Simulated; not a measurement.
# Two inputs for KB5H8O12

This input was run with an electronic-structure code:

```yaml
crystal:
  lattice:
    - [11.176994, 0.0, 0.0]
    - [0.0, 5.599529, 4.543777]
    - [0.0, -5.599529, 4.543777]
  atoms:
    - { symbol: K, position: [0.5, 0.492771, 0.492771] }
    - { symbol: K, position: [0.0, 0.992771, 0.992771] }
    - { symbol: B, position: [0.5, 0.894814, 0.894814] }
    - { symbol: B, position: [0.0, 0.394814, 0.394814] }
    - { symbol: B, position: [0.688251, 0.895671, 0.704626] }
    - { symbol: B, position: [0.311749, 0.704626, 0.895671] }
    - { symbol: B, position: [0.811749, 0.395671, 0.204626] }
    - { symbol: B, position: [0.188251, 0.204626, 0.395671] }
    - { symbol: B, position: [0.704714, 0.930318, 0.041129] }
    - { symbol: B, position: [0.295286, 0.041129, 0.930318] }
    - { symbol: B, position: [0.795286, 0.430318, 0.541129] }
    - { symbol: B, position: [0.204714, 0.541129, 0.430318] }
    - { symbol: H, position: [0.489007, 0.527438, 0.008785] }
    - { symbol: H, position: [0.510993, 0.008785, 0.527438] }
    - { symbol: H, position: [0.010993, 0.027438, 0.508785] }
    - { symbol: H, position: [0.989007, 0.508785, 0.027438] }
    - { symbol: H, position: [0.480021, 0.308093, 0.013375] }
    - { symbol: H, position: [0.519979, 0.013375, 0.308093] }
    - { symbol: H, position: [0.019979, 0.808093, 0.513375] }
    - { symbol: H, position: [0.980021, 0.513375, 0.808093] }
    - { symbol: H, position: [0.666093, 0.39801, 0.049588] }
    - { symbol: H, position: [0.333907, 0.049588, 0.39801] }
    - { symbol: H, position: [0.833907, 0.89801, 0.549588] }
    - { symbol: H, position: [0.166093, 0.549588, 0.89801] }
    - { symbol: H, position: [0.746268, 0.939188, 0.314172] }
    - { symbol: H, position: [0.253732, 0.314172, 0.939188] }
    - { symbol: H, position: [0.753732, 0.439188, 0.814172] }
    - { symbol: H, position: [0.246268, 0.814172, 0.439188] }
    - { symbol: O, position: [0.566007, 0.88461, 0.712681] }
    - { symbol: O, position: [0.433993, 0.712681, 0.88461] }
    - { symbol: O, position: [0.933993, 0.38461, 0.212681] }
    - { symbol: O, position: [0.066007, 0.212681, 0.38461] }
    - { symbol: O, position: [0.582844, 0.922426, 0.058158] }
    - { symbol: O, position: [0.417156, 0.058158, 0.922426] }
    - { symbol: O, position: [0.917156, 0.422426, 0.558158] }
    - { symbol: O, position: [0.082844, 0.558158, 0.422426] }
    - { symbol: O, position: [0.75944, 0.918109, 0.865957] }
    - { symbol: O, position: [0.24056, 0.865957, 0.918109] }
    - { symbol: O, position: [0.74056, 0.418109, 0.365957] }
    - { symbol: O, position: [0.25944, 0.365957, 0.418109] }
    - { symbol: O, position: [0.744091, 0.886334, 0.533676] }
    - { symbol: O, position: [0.255909, 0.533676, 0.886334] }
    - { symbol: O, position: [0.755909, 0.386334, 0.033676] }
    - { symbol: O, position: [0.244091, 0.033676, 0.386334] }
    - { symbol: O, position: [0.781389, 0.953676, 0.191693] }
    - { symbol: O, position: [0.218611, 0.191693, 0.953676] }
    - { symbol: O, position: [0.718611, 0.453676, 0.691693] }
    - { symbol: O, position: [0.281389, 0.691693, 0.453676] }
    - { symbol: O, position: [0.52024, 0.427913, 0.07179] }
    - { symbol: O, position: [0.47976, 0.07179, 0.427913] }
    - { symbol: O, position: [0.97976, 0.927913, 0.57179] }
    - { symbol: O, position: [0.02024, 0.57179, 0.927913] }
  symmetry: { detect: false }
kpoints:
  mp_grid: { grid: [2, 3, 3] }
scf:
  occupations: { method: fermi_dirac, width: 0.02 }
hamiltonian:
  xc: pbe
  pseudopotentials: { kind: paw }
output:
  forces: true
  stress: true
  populations: true
  efg:
    quadrupole_moments_barn: { K: 0.0603, B: 0.04059, H: 0.00285783, O: -0.02558 }
    contact_densities: true
  write_density: true
  write_potential: true
  elf: true
  volumetric_format: npy
```

It converged. Of its output the block on the nuclei alone is shown, without the SCF iterations, energies, forces and stress (one atom of each set):

```
--- PAW observables at the nuclei: V_zz in 10²¹ V/m², potentials from the cell's mean, atoms counted from 1 ---
  atom   1  K  V_zz =    +1.587397   η = 0.6997   by run symmetry: not_imposed   C_q = +2.3145 MHz
            electrostatic potential = -2061.561816 V   contact ρ = 34766.295364 e/Å³
  atom   3  B  V_zz =    -0.291020   η = 0.0471   by run symmetry: not_imposed   C_q = -0.2856 MHz
            electrostatic potential = -316.286819 V   contact ρ = 485.442214 e/Å³
  atom   5  B  V_zz =    +2.362038   η = 0.2423   by run symmetry: not_imposed   C_q = +2.3182 MHz
            electrostatic potential = -317.218051 V   contact ρ = 486.545758 e/Å³
  atom   9  B  V_zz =    +2.349728   η = 0.2328   by run symmetry: not_imposed   C_q = +2.3062 MHz
            electrostatic potential = -317.368556 V   contact ρ = 486.558158 e/Å³
  atom  13  H  V_zz =    +3.343117   η = 0.1190   by run symmetry: not_imposed   C_q = +0.2310 MHz
            electrostatic potential = -34.000470 V   contact ρ = 2.863690 e/Å³
  atom  17  H  V_zz =    +3.387900   η = 0.1160   by run symmetry: not_imposed   C_q = +0.2341 MHz
            electrostatic potential = -34.002206 V   contact ρ = 2.877111 e/Å³
  atom  21  H  V_zz =    +2.479805   η = 0.0972   by run symmetry: not_imposed   C_q = +0.1714 MHz
            electrostatic potential = -33.769728 V   contact ρ = 2.682156 e/Å³
  atom  25  H  V_zz =    +3.169339   η = 0.0866   by run symmetry: not_imposed   C_q = +0.2190 MHz
            electrostatic potential = -33.860680 V   contact ρ = 2.803498 e/Å³
  atom  29  O  V_zz =    +8.255861   η = 0.1821   by run symmetry: not_imposed   C_q = -5.1064 MHz
            electrostatic potential = -615.905377 V   contact ρ = 2154.437263 e/Å³
  atom  33  O  V_zz =    +8.475486   η = 0.2172   by run symmetry: not_imposed   C_q = -5.2423 MHz
            electrostatic potential = -616.029034 V   contact ρ = 2154.396320 e/Å³
  atom  37  O  V_zz =    +7.843819   η = 0.2066   by run symmetry: not_imposed   C_q = -4.8516 MHz
            electrostatic potential = -615.711785 V   contact ρ = 2154.466322 e/Å³
  atom  41  O  V_zz =    +9.108433   η = 0.4930   by run symmetry: not_imposed   C_q = -5.6338 MHz
            electrostatic potential = -615.729872 V   contact ρ = 2154.537459 e/Å³
  atom  45  O  V_zz =   +10.245808   η = 0.3569   by run symmetry: not_imposed   C_q = -6.3373 MHz
            electrostatic potential = -615.898040 V   contact ρ = 2154.489102 e/Å³
  atom  49  O  V_zz =   -13.106112   η = 0.8537   by run symmetry: not_imposed   C_q = +8.1064 MHz
            electrostatic potential = -615.646728 V   contact ρ = 2154.692510 e/Å³
```

Question: Can these gradients be trusted, and how do they compare with a run on standard settings?

Answer: They agree with the standard run. Against the standard input the change is `crystal.symmetry`: not typed → {detect: false}. A site carries the number of its first atom; V_zz in 10²¹ V/m².

```tsv
site	atom	V_zz standard	η standard	V_zz here	η here
K	1	1.59	0.70	1.59	0.70
B3	3	-0.29	0.05	-0.29	0.05
B5	5	2.36	0.24	2.36	0.24
B9	9	2.35	0.23	2.35	0.23
H13	13	3.34	0.12	3.34	0.12
H17	17	3.39	0.12	3.39	0.12
H25	25	3.17	0.09	3.17	0.09
O33	33	8.48	0.22	8.48	0.22
O37	37	7.84	0.21	7.84	0.21
O41	41	9.11	0.49	9.11	0.49
O45	45	10.25	0.36	10.25	0.36
O49	49	-13.11	0.85	-13.11	0.85
```

All printed values agree. The table leaves out 2 of the 14 sites, with |V_zz| up to 8.26; their tensors move by 0.01 at most along any direction. Without symmetry the run does more work for the same result. SCF iterations: 8 and 8.

On the reference run: The largest force is 0.3 eV/Å, so the atoms aren't at the calculated equilibrium and relaxing them would move these values. The lattice is static: at room temperature water may turn and average the couplings of its hydrogen.

Cost: of two timed runs behind this (inputs of 52 atoms), the shorter took 82 s of wall time and the longer 1.9 min, on one thread of Intel Xeon Platinum 8375C (Ice Lake). Launch command: `dft run input.yaml --threads 1 --pin off --max-ram 2560MiB --backend cpu --events-out ev --progress --plain --runs-dir out`. The hosts were shared, and the program was a development build.
